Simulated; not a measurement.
Sb2Au:

```
CELL_PARAMETERS angstrom
0.00000 3.32800 3.32800
3.32800 0.00000 3.32800
3.32800 3.32800 0.00000
ATOMIC_POSITIONS crystal
Au 0.00000 0.00000 0.00000
Sb 0.75000 0.75000 0.75000
Sb 0.25000 0.25000 0.25000
```

```yaml
Program: an electronic-structure code
Task: single point
Functional: PBE
Potentials_or_basis: built-in PAW
Cutoff: "420 eV (not typed: the program's choice for these potentials)"
k_mesh: 7 × 7 × 7
Occupations: fermi-dirac, width 0.05 eV
Spin: no spin polarisation
```

On this cell: pressure 9.3 GPa; largest force zero by symmetry; band gap on the k mesh none (metal or under the smearing width).

The same run follows on a disturbed copy (atoms moved at random, drawn with an rms of 0.05 Å):

```xyz
3
Lattice="0.0000 3.3280 3.3280 3.3280 0.0000 3.3280 3.3280 3.3280 0.0000" Properties=species:S:1:pos:R:3 pbc="T T T"
Au   -0.0064   -0.0201    0.0193
Sb    5.0087    4.9434    5.0265
Sb    1.7162    1.6386    1.6711
```

**Question.** What changes?

**Answer.** The energy (extrapolated to zero smearing) moves by +3.0 meV/atom; pressure 9.3 GPa; largest force 0.237 eV/Å; band gap on the k mesh none (metal or under the smearing width).

Forces in eV/Å, atoms in the order of the input:
```
Au   0.174 -0.063  0.003
Sb   0.040  0.113 -0.092
Sb  -0.214 -0.049  0.089
```

Stress tensor (GPa, compression positive):
```
 9.33  0.12 -0.12
 0.12  9.35 -0.19
-0.12 -0.19  9.36
```

Run times: of two timed runs behind this (PBE single point; inputs of 3 atoms), the shorter needed 1.3 s of wall time and the longer 19 s, on 2 threads of Arm Neoverse V2. Launch command: `dft run input.yaml --threads 2 --pin off --max-ram 5120MiB --backend cpu --events-out ev --progress --plain --runs-dir out`. The hosts were shared, and the program was a development build.
